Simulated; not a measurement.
# Sensitivity of the gradients in CsCa2Ta3O10 to the input

Cell: a Materials Project structure (computed, not necessarily an observed phase), taken as it stands.

Space group P4/mmm (No. 123); a = 3.9506, c = 15.5136 Å.

| site | Wyckoff | site symmetry | x | y | z |
| --- | --- | --- | --- | --- | --- |
| Cs | 1d | 4/mmm | 0.5000 | 0.5000 | 0.5000 |
| Ca | 2h | 4mm | 0.5000 | 0.5000 | 0.8519 |
| Ta4 | 1a | 4/mmm | 0.0000 | 0.0000 | 0.0000 |
| Ta5 | 2g | 4mm | 0.0000 | 0.0000 | 0.2754 |
| O7 | 2g | 4mm | 0.0000 | 0.0000 | 0.6086 |
| O9 | 4i | 2mm. | 0.5000 | 0.0000 | 0.7512 |
| O13 | 2f | mmm. | 0.0000 | 0.5000 | 0.0000 |
| O15 | 2g | 4mm | 0.0000 | 0.0000 | 0.1270 |

One atom of each set is listed.

Reference run. Method: Kohn–Sham DFT, PBE, plane waves and PAW, scalar-relativistic, 420 eV cutoff, Γ-centred 5×5×2 k-points, Fermi–Dirac smearing 0.02 eV.

(1) The input is changed as follows: `kpoints.mp_grid.grid`: [5, 5, 2] → [8, 8, 3]; `kpoints.mp_grid.shift`: not typed → [0.5, 0.5, 0.5]. What happens to V_zz (10²¹ V/m²) and η?

Answers

(1) 

```csv
site,V_zz reference,η reference,V_zz changed,η changed
Cs,0.82,0.00,0.82,0.00
Ca,1.04,0.00,1.04,0.00
Ta4,-11.03,0.00,-11.12,0.00
Ta5,-10.96,0.00,-10.94,0.00
O7,-3.98,0.00,-3.98,0.00
O9,-3.28,0.96,-3.28,0.96
O13,-1.12,0.34,-1.14,0.36
O15,-0.093,0.00,-0.096,0.00
```

The largest change of V_zz is on Ta4, from -11.03 to -11.12. In per cent, |V_zz| changes by 0 on Cs, 0 on Ca, 0 to +1 on Ta, 0 to +2 on O (all sites that start above 0.5). SCF iterations: 8 and 8.

On the reference run: The largest force is 0.3 eV/Å, so the atoms aren't at the calculated equilibrium and relaxing them would move these values. Without spin–orbit coupling the gradients at and beside Ta can be off by some per cent, at some sites by more. With these PAW files V_zz is typically within 2 to 3 % of all-electron values, but misses above 10 % occur on Ta.

Run times: of two timed runs behind this (inputs of 16 atoms), the shorter took 28 s of wall time and the longer 42 s, on one thread of Arm Neoverse V1. Launch command: `dft run input.yaml --threads 1 --pin off --max-ram 2560MiB --backend cpu --events-out ev --progress --plain --runs-dir out`. The hosts were shared, and the program was a development build.
